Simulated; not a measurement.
# LaAl2Ge2 (P-3m1): a single-point run

The task is a single-point run on LaAl2Ge2 (P-3m1). The structure is shown as the input types it.

Program: an electronic-structure code. Level of theory: DFT r2SCAN, scalar-relativistic, plane waves, PAW. These are calculated values, not measurements.

1 further run of the same task is left out (it didn't finish).

## 1. The structure to begin with

The structure is trigonal, space group P-3m1 (No. 164). Conventional cell: a = 4.277 Å, b = 4.277 Å, c = 7.086 Å, α = 90.00°, β = 90.00°, γ = 120.00°. Around La (site symmetry -3m) lie 6 Ge at 3.14 Å and 6 Al at 3.58 Å. Al (site symmetry 3m) has 4 Ge at 2.55 to 2.57 Å as nearest neighbours. Around Ge (site symmetry 3m) lie 4 Al at 2.55 to 2.57 Å.

Coordinates:

```cif
data_structure
_symmetry_space_group_name_H-M 'P-3m1'
_symmetry_Int_Tables_number 164
_cell_length_a 4.2769
_cell_length_b 4.2769
_cell_length_c 7.0859
_cell_angle_alpha 90.000
_cell_angle_beta 90.000
_cell_angle_gamma 120.000
_cell_volume 112.25
loop_
_atom_site_label
_atom_site_type_symbol
_atom_site_symmetry_multiplicity
_atom_site_Wyckoff_symbol
_atom_site_fract_x
_atom_site_fract_y
_atom_site_fract_z
_atom_site_occupancy
La1 La 1 a 0.00000 0.00000 0.00000 1
Al1 Al 2 d 0.33333 0.66667 0.63516 1
Ge1 Ge 2 d 0.33333 0.66667 0.27274 1
```

## 2. Input and run

Contents of input.yaml:

```yaml
crystal:
  lattice:
    - [4.276895607806, 0.0, 0.0]
    - [-2.138447803903, 3.703900245694, 0.0]
    - [0.0, 0.0, 7.085881731]
  atoms:
    - { symbol: La, position: [0.0, 0.0, 0.0] }
    - { symbol: Al, position: [0.3333333333333, 0.6666666666667, 0.6351558873] }
    - { symbol: Al, position: [0.6666666666667, 0.3333333333333, 0.3648441127] }
    - { symbol: Ge, position: [0.3333333333333, 0.6666666666667, 0.272740261] }
    - { symbol: Ge, position: [0.6666666666667, 0.3333333333333, 0.727259739] }
basis:
  ecutwfc: 500
  ecutrho_ratio: 4
kpoints:
  mp_grid: { grid: [0, 8, 4] }
hamiltonian:
  xc: r2scan
scf:
  occupations: { method: gaussian, width: 0.05 }
  max_iter: 80
output:
  forces: true
  stress: true
```

Launch:

```sh
$ dft run input.yaml --threads 4 --pin off --max-ram 8192MiB --backend cpu --events-out ev --progress --plain --runs-dir out
```

Standard output:

```text
Error: invalid value for `kpoints.mp_grid.grid`: each dimension must be in 1..=255
```

Run time: 0.16 s. Hardware: 4 threads of Arm Neoverse V1, shared host; peak memory 0.094 GiB.

## 3. Diagnosis

The run ended at the input check. It says: «invalid value for `kpoints.mp_grid.grid`: each dimension must be in 1..=255»

The suspect setting: kpoints.mp_grid.grid is [0, 8, 4]. The mesh can't be built from what was typed.

Remedy: set kpoints.mp_grid.grid to [8, 8, 4].

## 4. Again, with the input mended

Other changes include scf.max_iter, kpoints.band_path, scf.n_extra_bands, output requests.

Contents of input.yaml:

```yaml
crystal:
  lattice:
    - [4.2768956078, 0.0, 0.0]
    - [-2.1384478039, 3.7039002457, 0.0]
    - [0.0, 0.0, 7.085881731]
  atoms:
    - { symbol: La, position: [0.0, 0.0, 0.0] }
    - { symbol: Al, position: [0.3333333333, 0.6666666667, 0.6351558873] }
    - { symbol: Al, position: [0.6666666667, 0.3333333333, 0.3648441127] }
    - { symbol: Ge, position: [0.3333333333, 0.6666666667, 0.272740261] }
    - { symbol: Ge, position: [0.6666666667, 0.3333333333, 0.727259739] }
basis:
  ecutwfc: 500
  ecutrho_ratio: 4
kpoints:
  mp_grid: { grid: [8, 8, 4] }
  band_path:
    path:
      - [[0.0, 0.0, 0.0], [0.5, 0.0, 0.0], [0.33333333, 0.33333333, 0.0], [0.0, 0.0, 0.0], [0.0, 0.0, 0.5], [0.5, 0.0, 0.5], [0.33333333, 0.33333333, 0.5], [0.0, 0.0, 0.5]]
      - [[0.5, 0.0, 0.5], [0.5, 0.0, 0.0]]
      - [[0.33333333, 0.33333333, 0.5], [0.33333333, 0.33333333, 0.0]]
    npoints: 14
hamiltonian:
  xc: r2scan
scf:
  occupations: { method: gaussian, width: 0.05 }
  n_extra_bands: 20
output:
  forces: true
  stress: true
  eigenvalues: true
  populations: true
  hubbard: { sites: [{ species: La, l: f }] }
  dos: { projected: true, de: 0.02, nscf_kmesh: { grid: [12, 12, 6] } }
  bader: true
  write_density: true
  write_potential: true
  elf: true
  volumetric_format: npy
```

Launch:

```sh
$ dft run input.yaml --threads 4 --pin off --max-ram 8192MiB --backend cpu --events-out ev --progress --plain --runs-dir out
```

The main lines of its log:

```text
[...]
Basis set: ecut = 500 eV, 2839 PW (Γ), exchange–correlation on 128×128×216 points (64 copies of the dense FFT grid, shifted against one another)
[...]
k-points: 35 of 256
[...]
SCF iter   1: F=—  HF=-15953.985747 eV  |F-HF|=—  |Δ(HF+E_count)|=         —  Δρ=6.87e-3  dr2=8.03e-2  dr2_τ=1.76e-2  ethr=1.77e-3  ⟨swp⟩=5.6  Hψ=6289  notcnv=0  defer=69
preconditioner: auto → Resta (q_TF=auto, 2.343 Å⁻¹)  ε∞=3.6  [insulator: Δε(μ)=0.065 eV  Ē_g=8.883 eV  σ=0.050 eV  W_gap=0.57  n_scr=22 (ndim 8)  ℏωp=14.5 eV  f_vac=0.000  D(μ)=1.69/eV (n_scr^D=2)  ε∞_Penn≈3.6]
SCF iter   2: F=—  HF=-15954.052894 eV  |F-HF|=—  |Δ(HF+E_count)|=   6.71e-2  Δρ=2.78e-3  dr2=1.25e-2  dr2_τ=3.89e-4  ethr=1.79e-4  ⟨swp⟩=2.1  Hψ=2819  notcnv=0  defer=440
[...]
SCF iter   6: F=—  HF=-15954.050533 eV  |F-HF|=—  |Δ(HF+E_count)|=   8.18e-6  Δρ=2.00e-5  dr2=3.65e-7  dr2_τ=1.01e-8  ethr=2.84e-8  ⟨swp⟩=2.5  Hψ=2443  notcnv=0  defer=440
SCF iter   7: F=-15954.050533 eV  HF=-15954.050533 eV  |F-HF|=4.07e-9  |Δ(HF+E_count)|=   8.50e-8  Δρ=4.40e-6  dr2=4.74e-8  dr2_τ=2.57e-10  ethr=2.22e-10  ⟨swp⟩=13.7  Hψ=10975  notcnv=0
[...]
SCF converged after 7 iterations
Free energy (F): -15954.050533 eV
[...]
E sigma→0 (E₀):  -15954.049488 eV
[...]
Fermi energy:    9.770872 eV
[...]
  P = ⅓ Tr σ = 0.0182 GPa (0.182 kbar)
[...]
```

Run time: 35 s. Hardware: 4 threads of Arm Neoverse V1, shared host; peak memory 0.89 GiB.

Density in a lattice plane of the grid's cell (edges 4.28 and 7.09 Å, at 0.333 of the third edge), which holds Al and Ge.

Values in e/Å³, 12 rows by 8 columns:
```
 0.13  0.18  0.16  0.12  0.15  0.22  0.19  0.13
 0.15  0.10  0.11  0.18  0.39  0.80  0.66  0.30
 0.20  0.13  0.15  0.28  1.02 27.40 11.78  0.57
 0.20  0.13  0.15  0.26  0.67  5.63  3.00  0.45
 0.13  0.10  0.11  0.16  0.29  0.45  0.40  0.23
 0.10  0.08  0.09  0.12  0.20  0.28  0.26  0.16
 0.13  0.12  0.12  0.15  0.16  0.08  0.10  0.17
 0.20  0.19  0.20  0.21  0.18  0.06  0.08  0.21
 0.21  0.23  0.23  0.20  0.20  0.17  0.18  0.20
 0.15  0.19  0.18  0.13  0.11  0.10  0.10  0.11
 0.13  0.22  0.19  0.10  0.06  0.07  0.06  0.07
 0.16  0.31  0.26  0.11  0.07  0.06  0.07  0.08
```
Columns run along the first of these edges and rows up along the second, over one cell in 8 and 12 even steps from the bottom left corner. Atoms in the plane (fractional): Al at (0.67, 0.36), Ge at (0.67, 0.73).

ELF in the same plane.

Ten even steps from ' ' (0.01) to '@' (0.82):
```
..--==--::....--**####++::..
............--##%%%%%%##**--
--..  ....==**##**++++**##++
**--::::==****++--..::==++##
##**==++**##**==      ..==##
%%**++++##%%**==..    ..==##
##**==++**##**==--::::--++##
++==----==******++++++******
--::::::--==**##%%@@@@%%##++
--::::::::--++##@@@@@@%%**==
----------======------==++==
++++====++**++--        ==**
##**++****####==  ..    **%%
%%##****##%%%%##::    --%%%%
##******####%%##++--==**%%%%
**++++++++********++++******
--::::::::----==========----
....::::........::::::::....
..--==--::..    ..::....    
::==++++--..  ..--==--::..  
```
Columns run along the first of these edges and rows up along the second, over one cell in 14 and 20 even steps from the bottom left corner. Atoms in the plane (fractional): Al at (0.67, 0.36), Ge at (0.67, 0.73).

Both are smooth fields of the valence electrons: close to the nuclei they are not physical.

Outside the cores ELF peaks at 0.84 on the Al–Ge line, 1.2 Å from Al; 0.72 beside Ge, off the lines to its neighbours, 1.3 Å from Ge.

## 5. Summary of results

| quantity | value |
| --- | --- |
| first try | refused |
| cause | ill-defined k-mesh |
| second try | converged, 7 SCF cycles |
| energy (zero set by the potentials) | -15954.0505 eV |
| pressure | 0.02 GPa |
| gap on the mesh | none (metal on this mesh) |
| largest force | 0.003 eV/Å |

**Reading.** The second try converges in 7 SCF cycles. The largest force in the second run is 0.003 eV/Å, so the atoms are close to their relaxed places.
